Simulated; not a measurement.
**CsI (Fm-3m), a sublattice moved along a line**

The calculation used DFT LDA, scalar-relativistic, plane waves, PAW. The runs took a 420 eV cutoff, a Γ-centred 6×6×6 mesh and Gaussian smearing (0.05 eV). Spin–orbit coupling is left out, which matters for the heavy elements here. No spin polarisation. Energies are free energies at this smearing, counted from the undisturbed cell; pressure is positive in compression.

The starting cell (as given, not relaxed at this level; it stands at -1.3 GPa; this rock-salt form isn't the usual structure):

```
CELL_PARAMETERS angstrom
0.00000 3.90508 3.90508
3.90508 0.00000 3.90508
3.90508 3.90508 0.00000
ATOMIC_POSITIONS crystal
Cs 0.00000 0.00000 0.00000
I 0.50000 0.50000 0.50000
```

Every I atom is moved by x along the Cartesian unit vector (0.000, 0.000, -1.000); the cell and all other atoms stay fixed.

```csv
x (Å),ΔE (meV/cell),force along x on the moved atoms (eV/Å),pressure (GPa),gap on the mesh (eV)
-0.2000,12.2,0.13,-1.2,3.55
-0.1000,2.9,0.06,-1.3,3.54
0.0000,0.0,0.00,-1.3,3.54
0.0250,0.2,-0.01,-1.3,3.54
0.0500,0.7,-0.03,-1.3,3.54
0.0750,1.6,-0.04,-1.3,3.54
0.1250,4.6,-0.07,-1.2,3.54
0.1500,6.6,-0.09,-1.2,3.54
0.1750,9.2,-0.11,-1.2,3.55
```

By symmetry 0.2000 repeats -0.2000, -0.1500 repeats 0.1500, 0.1000 repeats -0.1000, -0.0500 repeats 0.0500 in energy, with the opposite slope along the path.

Cost: 9 of the runs behind this (LDA single point; inputs of 2 atoms) took 2.1 to 5.5 s of wall time each (median 5.4 s), on one thread (processor not recorded). The program was a development build.
